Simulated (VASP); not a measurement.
# TiO (P1) in VASP: reference runs

Aim: a first look at TiO with PBE, on the cell as given.

Program: VASP 6.6.1. These are calculated values, not measurements. Logs are shortened: lines on timing, memory, paths and dates and some standing lists are left out, and cuts for length are marked.

### Step 1. The cell of the first run

The typed cell holds 2 atoms: a = 3.031 Å, b = 3.031 Å, c = 3.238 Å, α = 90.00°, β = 90.00°, γ = 120.00°.

### Step 2. Single point, PBE (all Ti atoms moved 0.5 Å in one direction)

INCAR reads:

```
PREC = Accurate ; ENCUT = 520
EDIFF = 1E-7 ; ISMEAR = -1
SIGMA = 0.05 ; LREAL = False
LASPH = True ; NELM = 100
ALGO = Normal ; ISIF = 2
LWAVE = False ; LCHARG = False
GGA = PE ; NBANDS = 16
```

KPOINTS reads:

```
regular mesh
0
Gamma
  10 10 8
```

POSCAR reads:

```
TiO
1.0
    3.0309987000      0.0000000000      0.0000000000
   -1.5154993500      2.6249218700      0.0000000000
    0.0000000000      0.0000000000      3.2377000000
Ti O
1 1
Direct
    0.6377449100      0.2888852500      0.0680023400
    0.0289217500      0.0444480800      0.4319976600
```

Potentials or basis: VASP PAW PBE potentials, release 64 (Ti_sv, O).

Launch:

```sh
$ cat potpaw_PBE.64/Ti_sv/POTCAR potpaw_PBE.64/O/POTCAR > POTCAR
$ mpirun -np 1 vasp_std > vasp.out
```

OUTCAR:

```text
PREC = Accurate
   ENCUT = 520
   EDIFF = 1E-7
   ISMEAR = -1
   LREAL = False
   LASPH = True
   NELM = 100
   ISIF = 2
   GGA = PE

 ion  position               nearest neighbor table
   1  0.638  0.289  0.068-   2 1.99   2 2.05   2 2.31
   2  0.029  0.044  0.432-   1 1.99   1 2.05   1 2.31

  LATTYP: Found a hexagonal cell.
 ALAT       =     3.0309987000
 C/A-ratio  =     1.0681957732

  Lattice vectors:

 A1 = (   3.0309987000,   0.0000000000,   0.0000000000)
 A2 = (  -1.5154993500,   2.6249218700,   0.0000000000)
 A3 = (   0.0000000000,   0.0000000000,   3.2377000000)

Analysis of symmetry for initial positions (statically):
=====================================================================
 Subroutine PRICEL returns:
 Original cell was already a primitive cell.

 Routine SETGRP: Setting up the symmetry group for a
 hexagonal supercell.

 Subroutine GETGRP returns: Found  1 space group operations
 (whereof  1 operations were pure point group operations)
 out of a pool of 24 trial point group operations.

The static configuration has the point symmetry C_1 .

Analysis of symmetry for dynamics (positions and initial velocities):
=====================================================================
 Subroutine PRICEL returns:
 Original cell was already a primitive cell.

 Routine SETGRP: Setting up the symmetry group for a
 hexagonal supercell.

 Subroutine GETGRP returns: Found  1 space group operations
 (whereof  1 operations were pure point group operations)
 out of a pool of 24 trial point group operations.

The dynamic configuration has the point symmetry C_1 .

 Subroutine INISYM returns: Found  1 space group operations
 (whereof  1 operations are pure point group operations),
 and found     1 'primitive' translations

----------------------------------------------------------------------------------------

                                     Primitive cell

  volume of cell :      25.7596

  direct lattice vectors                    reciprocal lattice vectors
     3.030998700  0.000000000  0.000000000     0.329924259  0.190481860  0.000000000
    -1.515499350  2.624921870  0.000000000     0.000000000  0.380963720  0.000000000
     0.000000000  0.000000000  3.237700000     0.000000000  0.000000000  0.308861229

  length of vectors
     3.030998700  3.030998697  3.237700000     0.380963720  0.380963720  0.308861229

  position of ions in fractional coordinates (direct lattice)
     0.637744910  0.288885250  0.068002340
     0.028921750  0.044448080  0.431997660

  ion indices of the primitive-cell ions
   primitive index   ion index
                 1           1
                 2           2

----------------------------------------------------------------------------------------

 KPOINTS: regular mesh

Automatic generation of k-mesh.
 Grid dimensions read from file:
 generate k-points for:   10   10    8

 Generating k-lattice:

  Cartesian coordinates                     Fractional coordinates (reciprocal lattice)
     0.032992426  0.019048186  0.000000000     0.100000000  0.000000000  0.000000000
     0.000000000  0.038096372  0.000000000     0.000000000  0.100000000  0.000000000
     0.000000000  0.000000000  0.038607654     0.000000000  0.000000000  0.125000000

  Length of vectors
     0.038096372  0.038096372  0.038607654

  Shift w.r.t. Gamma in fractional coordinates (k-lattice)
     0.000000000  0.000000000  0.000000000

 Subroutine IBZKPT returns following result:
 ===========================================

 Found    404 irreducible k-points:

 Following reciprocal coordinates:
            Coordinates               Weight
  0.000000  0.000000  0.000000      1.000000
  0.100000  0.000000  0.000000      2.000000
  0.000000  0.100000  0.000000      2.000000
 -0.100000  0.100000  0.000000      2.000000
  0.200000  0.000000  0.000000      2.000000
  0.000000  0.200000  0.000000      2.000000
[... 16 lines left out ...]
 -0.200000  0.300000  0.000000      2.000000
  0.100000  0.200000  0.000000      2.000000
 [... further k-points ...]
   k-points           NKPTS =    404   k-points in BZ     NKDIM =    404   number of bands    NBANDS=     16
   number of dos      NEDOS =    301   number of ions     NIONS =      2
   total plane-waves  NPLWV =  13824
   dimension x,y,z NGX =    24 NGY =   24 NGZ =   24
   dimension x,y,z NGXF=    48 NGYF=   48 NGZF=   48
   ions per type =               1   1
   NGX,Y,Z   is equivalent  to a cutoff of  13.16, 13.16, 12.32 a.u.
   NGXF,Y,Z  is equivalent  to a cutoff of  26.33, 26.33, 24.65 a.u.
 SYSTEM =  unknown system
   PREC   = accura    normal or accurate (medium, high low for compatibility)
   ISTART =      0    job   : 0-new  1-cont  2-samecut
   ICHARG =      2    charge: 1-file 2-atom 10-const
   ISPIN  =      1    spin polarized calculation?
   LNONCOLLINEAR =      F non collinear calculations
   LSORBIT =      F    spin-orbit coupling
   LASPH  =      T    aspherical Exc in radial PAW
   ENCUT  =  520.0 eV  38.22 Ry    6.18 a.u.   5.64  5.64  6.02*2*pi/ulx,y,z
   NELM   =    100;   NELMIN=  2; NELMDL= -5     # of ELM steps
   EDIFF  = 0.1E-06   stopping-criterion for ELM
   LREAL  =      F    real-space projection
   EDIFFG = 0.1E-05   stopping-criterion for IOM
   NSW    =      0    number of steps for IOM
   IBRION =     -1    ionic relax: 0-MD 1-quasi-New 2-CG
   NFREE  =      0    steps in history (QN), initial steepest desc. (CG)
   ISIF   =      2    stress and relaxation
   ISYM   =      2    0-nonsym 1-usesym 2-fastsym
   POTIM  = 0.5000    time-step for ionic-motion
   TEBEG  =    0.0;   TEEND  =   0.0 temperature during run
   PSTRESS=    0.0 pullay stress
   NELECT =      18.0000    total number of electrons
   NUPDOWN=      -1.0000    fix difference up-down
   EMIN   =  10.00;   EMAX   =-10.00  energy-range for DOS
   EFERMI =   0.00;   METHOD = LEGACY
   ISMEAR =    -1;   SIGMA  =   0.05  broadening in eV -4-tet -1-fermi 0-gaus
   EFERMI_NEDOS =   21; number of points for ismear=-14 and -15
   IALGO  =     38    algorithm
   IMIX   =      4    mixing-type and parameters
     AMIX     =   0.40;   BMIX     =  1.00
     AMIX_MAG =   1.60;   BMIX_MAG =  1.00
  volume/ion in A,a.u.               =      12.88        86.92
  Fermi-wavevector in a.u.,A,eV,Ry     =   1.452734  2.745269 28.714224  2.110436
  Thomas-Fermi vector in A             =   2.570082
   LORBIT       =      0    0 simple, 1 ext, 2 COOP (PROOUT), +10 PAW based schemes
   GGA     = PE    functional components
   LHFCALC =     F    Hartree Fock is set to
   AEXX    =    0.0000 exact exchange contribution
   IVDW    =     0    specifies the selected vdW correction
   LEPSILON=     F    determine dielectric tensor
   LRPA    =     F    only Hartree local field effects (RPA)
 non-spin polarized calculation
  energy-cutoff  :      520.00
  volume of cell :       25.76
 maximum number of plane-waves:       721
   NGX = 11   NGY = 11   NGZ = 13

 number of electron      18.0000000 magnetization

 Free energy of the ion-electron system (eV)
  ---------------------------------------------------
  ext. energy  EPLUGINS =         0.00000000
  ---------------------------------------------------
  free energy    TOTEN  =       -16.56512471 eV

  energy without entropy =      -16.56051509  energy(sigma->0) =      -16.56281990

 E-fermi :   7.7183     XC(G=0): -11.2170

 val. band max:        7.7131960784   @ k =   0.2000   0.2000   0.0000
 cond. band min:       7.7394605495   @ k =   0.3000   0.2000   0.1250
 fundamental gap:      0.0262644711
 Fermi energy:         7.7182522302

 k-point     1 :       0.0000    0.0000    0.0000
  band No.  band energies     occupation
      1     -50.1141      2.00000
      2     -26.4606      2.00000
      3     -26.1635      2.00000
      4     -26.0789      2.00000
      5     -12.3188      2.00000
      6       2.1715      2.00000
[... 8 lines left out ...]
     15      18.3191      0.00000
     16      23.3349      0.00000

 k-point     2 :       0.1000    0.0000    0.0000
  band No.  band energies     occupation
      1     -50.1090      2.00000
      2     -26.4548      2.00000
      3     -26.2004      2.00000
      4     -26.0911      2.00000
      5     -12.2534      2.00000
      6       2.0229      2.00000
[... 8 lines left out ...]
     15      18.6316      0.00000
     16      22.2958      0.00000

 k-point     3 :       0.0000    0.1000    0.0000
  band No.  band energies     occupation
      1     -50.1092      2.00000
      2     -26.4554      2.00000
      3     -26.1718      2.00000
      4     -26.1153      2.00000
      5     -12.2625      2.00000
      6       2.1519      2.00000
[... 8 lines left out ...]
     15      18.6312      0.00000
     16      22.2703      0.00000

 k-point     4 :      -0.1000    0.1000    0.0000
  band No.  band energies     occupation
      1     -50.1090      2.00000
      2     -26.4549      2.00000
      3     -26.1977      2.00000
      4     -26.0933      2.00000
      5     -12.2542      2.00000
      6       2.0424      2.00000
[... 8 lines left out ...]
     15      18.6359      0.00000
     16      22.1316      0.00000

 k-point     5 :       0.2000    0.0000    0.0000
  band No.  band energies     occupation
      1     -50.0956      2.00000
      2     -26.4413      2.00000
      3     -26.2998      2.00000
      4     -26.1174      2.00000
      5     -12.0834      2.00000
      6       1.5558      2.00000
[... 8 lines left out ...]
     15      19.2714      0.00000
     16      20.6191      0.00000

 k-point     6 :       0.0000    0.2000    0.0000
  band No.  band energies     occupation
      1     -50.0965      2.00000
      2     -26.4425      2.00000
      3     -26.2121      2.00000
      4     -26.1906      2.00000
      5     -12.1164      2.00000
      6       1.8327      2.00000
[... 8 lines left out ...]
     15      19.0625      0.00000
     16      20.9343      0.00000

 k-point     7 :      -0.2000    0.2000    0.0000
  band No.  band energies     occupation
      1     -50.0957      2.00000
      2     -26.4412      2.00000
      3     -26.2936      2.00000
      4     -26.1222      2.00000
      5     -12.0862      2.00000
      6       1.5948      2.00000
[... 8 lines left out ...]
     15      19.2464      0.00000
     16      20.4649      0.00000

 k-point     8 :       0.3000    0.0000    0.0000
  band No.  band energies     occupation
      1     -50.0791      2.00000
      2     -26.4536      2.00000
      3     -26.3941      2.00000
      4     -26.1467      2.00000
      5     -11.8730      2.00000
      6       1.0688      2.00000
[... 8 lines left out ...]
     15      18.3092      0.00000
     16      20.5526      0.00000

 k-point     9 :       0.0000    0.3000    0.0000
  band No.  band energies     occupation
      1     -50.0807      2.00000
      2     -26.4293      2.00000
      3     -26.3225      2.00000
      4     -26.2179      2.00000
      5     -11.9362      2.00000
      6       1.3129      2.00000
[... 8 lines left out ...]
     15      17.9984      0.00000
     16      20.9907      0.00000
[... 172 lines left out ...]
 k-point    19 :      -0.2000    0.1000    0.0000
  band No.  band energies     occupation
      1     -50.0996      2.00000
      2     -26.4448      2.00000
      3     -26.2784      2.00000
      4     -26.1031      2.00000
      5     -12.1304      2.00000
      6       1.6796      2.00000
[... 8 lines left out ...]
     15      19.1694      0.00000
     16      20.9076      0.00000

 k-point    20 :       0.2000    0.1000    0.0000
  band No.  band energies     occupation
      1     -50.0853      2.00000
      2     -26.4339      2.00000
      3     -26.3432      2.00000
      4     -26.1638      2.00000
      5     -11.9636      2.00000
      6       1.3221      2.00000
[... 8 lines left out ...]
     15      19.0714      0.00000
     16      20.4252      0.00000

 k-point    21 :      -0.1000    0.3000    0.0000
  band No.  band energies     occupation
      1     -50.0860      2.00000
      2     -26.4320      2.00000
      3     -26.2865      2.00000
      4     -26.2115      2.00000
      5     -11.9903      2.00000
      6       1.4831      2.00000
[... 8 lines left out ...]
     15      18.7687      0.00000
     16      20.6809      0.00000

 k-point    22 :      -0.3000    0.2000    0.0000
  band No.  band energies     occupation
      1     -50.0847      2.00000
      2     -26.4387      2.00000
      3     -26.3748      2.00000
      4     -26.1365      2.00000
      5     -11.9405      2.00000
      6       1.2780      2.00000
[... 8 lines left out ...]
     15      18.9427      0.00000
     16      20.4175      0.00000

 k-point    23 :      -0.2000    0.3000    0.0000
  band No.  band energies     occupation
      1     -50.0854      2.00000
      2     -26.4324      2.00000
      3     -26.3336      2.00000
      4     -26.1726      2.00000
      5     -11.9678      2.00000
      6       1.3578      2.00000
[... 8 lines left out ...]
     15      18.9335      0.00000
     16      20.3102      0.00000

 k-point    24 :       0.1000    0.2000    0.0000
  band No.  band energies     occupation
      1     -50.0859      2.00000
      2     -26.4328      2.00000
      3     -26.2978      2.00000
      4     -26.2008      2.00000
      5     -11.9882      2.00000
      6       1.4672      2.00000
[... 8 lines left out ...]
     15      18.8237      0.00000
     16      20.8223      0.00000

 [... further k-points ...]

------------------------ aborting loop because EDIFF is reached ----------------------------------------

  FORCE on cell =-STRESS in cart. coord.  units (eV):
  Direction    XX          YY          ZZ          XY          YZ          ZX
  --------------------------------------------------------------------------------------
  -------------------------------------------------------------------------------------
  Total       -3.0925524     -2.2812783     -3.6055755      0.0581745     -0.8825214     -0.3312430
  in kB     -192.3485492   -141.8894526   -224.2572198      3.6182975    -54.8904858    -20.6024353
  external PRESSURE =    -186.1650739 kB  Pullay stress =       0.0000000 kB

 VOLUME and BASIS-vectors are now :
 -----------------------------------------------------------------------------
  energy-cutoff  :      520.00
  volume of cell :       25.76
      direct lattice vectors                 reciprocal lattice vectors
     3.030998700  0.000000000  0.000000000     0.329924259  0.190481860  0.000000000
    -1.515499350  2.624921870  0.000000000     0.000000000  0.380963720  0.000000000
     0.000000000  0.000000000  3.237700000     0.000000000  0.000000000  0.308861229

 POSITION                                       TOTAL-FORCE (eV/Angst)
 -----------------------------------------------------------------------------------
      1.49520      0.75830      0.22017         0.232383      0.636355     -1.204127
      0.02030      0.11667      1.39868        -0.232383     -0.636355      1.204127
 -----------------------------------------------------------------------------------
    total drift:                               -0.000245     -0.000099     -0.000494

  FREE ENERGIE OF THE ION-ELECTRON SYSTEM (eV)
  ---------------------------------------------------
  free  energy   TOTEN  =       -16.5651247135 eV

  energy  without entropy=      -16.5605150920  energy(sigma->0) =      -16.56281990
```

Wall time 2.5 min (1 thread of Intel Xeon Platinum 8488C (Sapphire Rapids), shared host); peak memory 0.27 GiB.

What came out:

```
Free energy            : -16.5651 eV
Pressure               : -18.6 GPa
Largest force          : 1.382 eV/Å
Band gap on the k mesh : none (metal or under the smearing width)
```

Forces in eV/Å, atoms in the order of the input:
```
Ti   0.232  0.636 -1.204
O   -0.232 -0.636  1.204
```

Stress tensor (GPa, compression positive):
```
-19.23   0.36  -2.06
  0.36 -14.19  -5.49
 -2.06  -5.49 -22.43
```

Caveat: so large a pressure means that the cell lies far from this level's equilibrium, or that cutoff or potentials fall short; semilocal functionals often make such compounds metallic where correlation or magnetic order opens a gap, which also shifts bond lengths; forces of over 1 eV/Å show positions far from the minimum, so gaps and moduli don't describe the material at rest.
